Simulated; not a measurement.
# Clamped-ion strain scan in Al₂O₃

Level of theory: DFT r2SCAN, scalar-relativistic, plane waves, PAW. Settings: plane waves to 500 eV, k-mesh 12×12×12 (Γ-centred), Gaussian smearing 0.05 eV. No spin polarisation. Energies are free energies at this smearing, counted from the undisturbed cell; pressure is positive in compression.

The undisturbed cell (relaxed at this level; this form isn't the usual structure):

```
CELL_PARAMETERS angstrom
1.50139 0.86683 5.78003
-1.50139 0.86683 5.78003
0.00000 -1.73366 5.78003
ATOMIC_POSITIONS crystal
Al 0.80695 0.80695 0.80695
Al 0.30668 0.30668 0.30668
O 0.97195 0.97195 0.97195
O 0.41787 0.41787 0.41787
O 0.19355 0.19355 0.19355
```

The cell is strained by ε times the Voigt pattern (0, 1, 0, 0, 0, 0) (xx, yy, zz, yz, xz, xy; engineering shear) with fractional coordinates fixed.

```
      ε  ΔE (meV/atom) stress summed along the pattern (GPa, tension positive) pressure (GPa) gap on the mesh (eV)
-0.0400           25.3                                                   -23.64            11.5                  5.50
-0.0200            6.0                                                   -10.96             5.4                  5.28
 0.0000            0.0                                                     0.00             0.0                  5.07
 0.0100            1.4                                                     4.90            -2.4                  4.95
 0.0300           12.0                                                    13.67            -6.9                  4.73
 0.0400              ?                                                    17.58               ?                  4.62
```

(1) Give the withheld values.

Answers

(1) ΔE (meV/atom) at ε = 0.0400: 20.8; pressure (GPa) at ε = 0.0400: -8.9.

Time and hardware: 6 of the runs behind this (r2SCAN single point; inputs of 5 atoms) needed 13 to 84 s of wall time each (median 62 s), on 1 to 2 threads of Intel Xeon Platinum 8259CL (Skylake/Cascade Lake) or Intel Xeon at 2.7 GHz. Launch command of the longest: `dft run input.yaml --threads 1 --pin off --max-ram 2560MiB --backend cpu --events-out ev --progress --plain --runs-dir out`. The hosts were shared with other jobs. The program was a development build.
